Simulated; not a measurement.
# CaZn2P2: the band gap up the ladder of functionals

The task here is to estimate one member of a computed series from the others.

The runs shown are made with an electronic-structure code. PAW datasets, plane waves. Spin-unpolarised throughout; all numbers are computed.

### The structure to begin with

The cell was relaxed beforehand with r2SCAN.

The symmetry is P-3m1 (No. 164, trigonal); a = 4.014 Å, c = 6.811 Å in the conventional setting, 19.01 Å³ an atom. Around Ca lie 6 P at 2.93 Å; around Zn lie 4 P at 2.42–2.52 Å; around P lie 4 Zn at 2.42–2.52 Å and 3 Ca at 2.93 Å.

Coordinates:

```cif
data_structure
_symmetry_space_group_name_H-M 'P-3m1'
_symmetry_Int_Tables_number 164
_cell_length_a 4.0137
_cell_length_b 4.0137
_cell_length_c 6.8113
_cell_angle_alpha 90.000
_cell_angle_beta 90.000
_cell_angle_gamma 120.000
_cell_volume 95.03
loop_
_atom_site_label
_atom_site_type_symbol
_atom_site_symmetry_multiplicity
_atom_site_Wyckoff_symbol
_atom_site_fract_x
_atom_site_fract_y
_atom_site_fract_z
_atom_site_occupancy
Ca1 Ca 1 a 0.00000 0.00000 0.00000 1
Zn1 Zn 2 d 0.33333 0.66667 0.63314 1
P1 P 2 d 0.33333 0.66667 0.26342 1
```

Set-up of the first run:

Input file input.yaml:

```yaml
crystal:
  lattice:
    - [4.0137494866, 0.0, 0.0]
    - [-2.0068747433, 3.4760090198, 0.0]
    - [0.0, 0.0, 6.8112898461]
  atoms:
    - { symbol: Ca, position: [0.0, 0.0, 0.0] }
    - { symbol: Zn, position: [0.3333333333, 0.6666666667, 0.6331398056] }
    - { symbol: Zn, position: [0.6666666667, 0.3333333333, 0.3668601944] }
    - { symbol: P, position: [0.3333333333, 0.6666666667, 0.2634214445] }
    - { symbol: P, position: [0.6666666667, 0.3333333333, 0.7365785555] }
kpoints:
  mp_grid: { grid: [12, 12, 4] }
  band_path:
    path:
      - [[0.0, 0.0, 0.0], [0.5, 3.192192572517e-17, 3.895110010304e-19], [0.3333333333333, 0.3333333333333, 7.790220020673e-19], [0.0, 0.0, 0.0], [-1.719130619569e-46, -5.551945363072e-36, 0.5], [0.5, 3.202354246943e-17, 0.5], [0.3333333333333, 0.3333333333333, 0.5], [-1.719130619569e-46, -5.551945363072e-36, 0.5]]
      - [[0.5, 3.202354246943e-17, 0.5], [0.5, 3.192192572517e-17, 3.895110010304e-19]]
      - [[0.3333333333333, 0.3333333333333, 0.5], [0.3333333333333, 0.3333333333333, 7.790220020673e-19]]
    npoints: 10
hamiltonian:
  xc: pbe
scf:
  occupations: { method: fermi_dirac, width: 0.02 }
  n_extra_bands: 5
output:
  forces: true
  stress: true
  eigenvalues: true
```

The run is started by

```console
$ dft run input.yaml --threads 2 --pin off --max-ram 20275MiB --backend cpu --events-out ev --progress --plain --runs-dir out
```

Among the steps run: PBE bands along the symmetry lines; Single point with r2SCAN; HSE06 at the same geometry; PBE0; LDA at the same geometry; DDH-PBE0 at the same geometry; r2SCANh at the same geometry.

One of the session's tables, all rows but one given; the rest of the session is left out.

```
   level  gap (eV)
     PBE      0.84
  r2SCAN      1.12
   HSE06      1.52
    PBE0      2.17
     LDA      0.70
DDH-PBE0         ?
 r2SCANh      1.60
```

**Question.** Estimate the row for DDH-PBE0.

The run gave: gap (eV): 1.31. In the column «gap (eV)» it lies between r2SCAN (1.12) and HSE06 (1.52).

Meshes: PBE 12×12×4, r2SCAN 12×12×4, HSE06 6×6×2, PBE0 6×6×2, LDA 12×12×4, DDH-PBE0 6×6×2, r2SCANh 6×6×2

In words: The gap runs from 0.70 eV (LDA) to 2.17 eV (PBE0). PBE reaches 55 % of the HSE06 value, and r2SCAN 73 %. PBE0 lies 0.65 eV above HSE06, which differs from it by screening the long-range exchange.

Caveats from the session: Warnings in the runs' records: stress exchange threshold loose, stress scf threshold loose.

Time and hardware: 7 timed runs behind this (inputs of 5 atoms) took 3.9 s to 1.8 min of wall time each (median 23 s), on 2 threads of AMD EPYC 7R13 (Zen 3), plus one NVIDIA H100 GPU for 4 of the runs. Among them: LDA single point, 3.9 s on 2 threads; PBE band structure, 5.7 s on 2 threads; r2SCAN single point, 10 s on 2 threads; PBE0 single point, 23 s on one NVIDIA H100 GPU, with 2 threads; r2SCANh single point, 26 s on one NVIDIA H100 GPU, with 2 threads; HSE06 single point, 45 s on one NVIDIA H100 GPU, with 2 threads. The times give a sense of scale, and aren't a controlled comparison. The hosts were shared with other jobs. The program was a development build.
